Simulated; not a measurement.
# CaRh2P2: the cost of one run

Method: DFT PBE, scalar-relativistic, plane waves, PAW.

## Step 1: The starting structure

It takes space group I4/mmm (No. 139, tetragonal). Conventional cell: a = 4.016 Å, b = 4.016 Å, c = 9.667 Å, α = 90.00°, β = 90.00°, γ = 90.00°. Ca (site symmetry 4/mmm) has 8 P at 3.05 Å and 8 Rh at 3.14 Å as nearest neighbours. Around P (site symmetry 4mm) lie 1 P at 2.23 Å and 4 Rh at 2.39 Å and 4 Ca at 3.05 Å. Around Rh (site symmetry -4m2) lie 4 P at 2.39 Å.

Coordinates:

```
CELL_PARAMETERS angstrom
-2.00778 2.00778 4.83372
2.00778 -2.00778 4.83372
2.00778 2.00778 -4.83372
ATOMIC_POSITIONS crystal
Ca 0.00000 0.00000 0.00000
P 0.61553 0.61553 0.00000
P 0.38447 0.38447 0.00000
Rh 0.75000 0.25000 0.50000
Rh 0.25000 0.75000 0.50000
```

## Step 2: Relaxing cell and atoms

Contents of input.yaml:

```yaml
crystal:
  lattice:
    - [-2.007776695, 2.007776695, 4.8337190747]
    - [2.007776695, -2.007776695, 4.8337190747]
    - [2.007776695, 2.007776695, -4.8337190747]
  atoms:
    - { symbol: Ca, position: [0.0, 0.0, 0.0] }
    - { symbol: P, position: [0.61553446, 0.61553446, 0.0] }
    - { symbol: P, position: [0.38446554, 0.38446554, 0.0] }
    - { symbol: Rh, position: [0.75, 0.25, 0.5] }
    - { symbol: Rh, position: [0.25, 0.75, 0.5] }
basis:
  ecutwfc: 420
  ecutrho_ratio: 4
kpoints:
  mp_grid: { grid: [14, 14, 14] }
hamiltonian:
  xc: pbe
scf:
  occupations: { method: gaussian, width: 0.05 }
output:
  forces: true
  stress: true
  eigenvalues: true
relax:
  f_tol: 0.01
  max_steps: 60
  cell: { stress_tol: 0.04 }
```

Command:

```sh
> dft run input.yaml --threads 2 --pin off --max-ram 5120MiB --backend cpu --events-out ev --progress --plain --runs-dir out
```

Q: Estimate wall time and peak memory on 2 threads of Arm Neoverse V2, shared host.

About 86 s, with a peak of 0.74 GiB.
